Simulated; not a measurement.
# Band structure of HfRh₃

```
Hf Rh
1.0
     3.91100    0.00000    0.00000
     0.00000    3.91100    0.00000
     0.00000    0.00000    3.91100
Hf Rh
1 3
Direct
  0.00000 0.00000 0.00000
  0.00000 0.50000 0.50000
  0.50000 0.00000 0.50000
  0.50000 0.50000 0.00000
```

Atoms are numbered in the order listed.

The cell comes from COD entry 1537856, which wasn't checked; take it as a given geometry.

Spin polarisation is left out, and whether a magnetic state lies lower isn't shown here.

Spin–orbit coupling is left out, though it moves levels of the heavy atoms by tenths of an eV or more.

Method: DFT, PBEsol, all-electron LAPW, scalar-relativistic.

Settings: a Γ-centred 9×9×9 k mesh, Fermi–Dirac smearing of 0.05 eV, basis error target 0.5 meV/atom, no spin polarisation.

Points in fractions of the reciprocal vectors of this cell: Γ (0, 0, 0), X (0, 0.5, 0), M (0.5, 0.5, 0), R (0.5, 0.5, 0.5). The path runs Γ–X–M–Γ–R–X–R–M. Energies are in eV from the Fermi level; (×n) counts levels within 4 meV of each other, which need not be degenerate by symmetry.

(1) Is there a gap?

(2) List the levels between -8 and 6 eV at the symmetry points.

Results:

(1) none: with an odd electron count and no spin polarisation the bands can't all be full, a metal in this set-up (in compounds, spin order or a distortion in a larger cell can open a gap).

(2) 
Γ: -7.58, -5.48 (×2), -5.34, -4.94 (×3), -2.06 (×3), -0.23 (×2), 0.66, 1.14 (×3), 3.68 (×3), 4.25 (×2)
X: -5.19, -4.90, -4.17, -4.01, -3.99, -3.30, -3.07 (×2), -2.70 (×2), -1.53, -1.17, -1.08 (×2), -0.98, 0.03, 1.14, 1.99 (×2), 3.17, 3.31, 5.83
M: -3.85, -3.74 (×2), -3.32, -3.12, -3.00, -2.87 (×2), -2.74 (×2), -2.54, -1.59, -1.41 (×3), -0.85, -0.73, 2.75 (×2), 3.16 (×2), 3.58
R: -5.39, -5.24 (×3), -2.69 (×3), -2.02 (×3), -1.63 (×2), 0.74 (×3), 0.86, 1.42 (×3), 3.59 (×3), 5.31 (×2)

Time and hardware: the run behind this (4 atoms in its input) needed 3.6 min of wall time on one thread of Arm Neoverse V1, with a peak memory of 0.67 GiB. Command: `dft run input.yaml --threads 1 --pin off --max-ram 4096MiB --backend cpu --events-out ev --progress --plain --runs-dir out`. The host was shared, and the program was a development build.
